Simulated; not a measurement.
# A series in volume scale on CsH

Free energy against uniform scaling of the volume at fixed shape and fractions; periodic cell, basis, potentials, k mesh and filling as listed. The results are calculated, by an electronic-structure code.

The cell before it is scaled or strained (space group Pm-3m, No. 221):
```
cell vectors (Å)
   3.8184     0.0000     0.0000
   0.0000     3.8184     0.0000
   0.0000     0.0000     3.8184
atoms (fractions of the cell vectors)
Cs  0.00000  0.00000  0.00000
H   0.50000  0.50000  0.50000
```

Settings of every row: functional PBE; dispersion none; potentials PAW; wave cutoff 571.44 eV; density cutoff 2285.8 eV; k mesh 5x5x5; k shift 0x0x0; occupations fixed; smearing width 0 eV; spin none.

Limits: no spin-orbit coupling, which can matter with elements this heavy; the cell comes from a prototype or a list of computed structures and needn't be the stable phase.

```
row  volume scale  V (Å³/atom)  energy above lowest point (meV/atom)
  1           0.9       25.053                                    21
  2         0.925       25.749                                    13
  3          0.95       26.445                                     ?
  4         0.975       27.141                                   3.2
  5             1       27.836                                   0.9
  6         1.025       28.532                                     0
  7          1.05       29.228                                   0.4
  8         1.075       29.924                                   1.9
  9           1.1        30.62                                   4.4
```

Question: what energy above lowest point should row 3 give?

Worked fit of energy above lowest point. Take u = (V_r/V)^(2/3) − 1 with V_r = 28.184 Å³ an atom, which is twice the finite (Eulerian) strain; such expansions in the strain, on which the Birch-Murnaghan equation of state is built, carry the rest volume and the bulk modulus. The shown rows have u = 0.08167, 0.06209, 0.02546, 0.00832, -0.00815, -0.02396, -0.03915, -0.05377. Least squares give energy above lowest point = 0.28 + 52.8 × u + 2427 × u² + 395 × u³ meV/atom; a parabola predicts inner rows, each left out in turn, worse (root mean square 0.032 against 0.013 meV/atom). All shown rows lie on it to the printed digit. Its lowest point lies at u = -0.0109, or V = 28.65 Å³ an atom, and the curvature there gives the bulk modulus at fixed shape and fractions, B = (4/9)(1 + u)² E″(u)/V = 11.7 GPa. The withheld row has u = 0.04337, so the fit gives 0.28 + 52.8 × (0.04337) + 2427 × (0.04337)² + 395 × (0.04337)³ = 7.2 meV/atom.

The calculation gave 7.1 meV/atom. The fit lies 0.1 meV/atom (1.4 % of the value, 0.48 % of the column's range) above it, one unit of the last digit.

Cost: 9 timed runs behind this (inputs of 2 atoms) took 0.28 to 0.45 s of wall time each (median 0.36 s), on one thread (processor not recorded). The program was a development build.
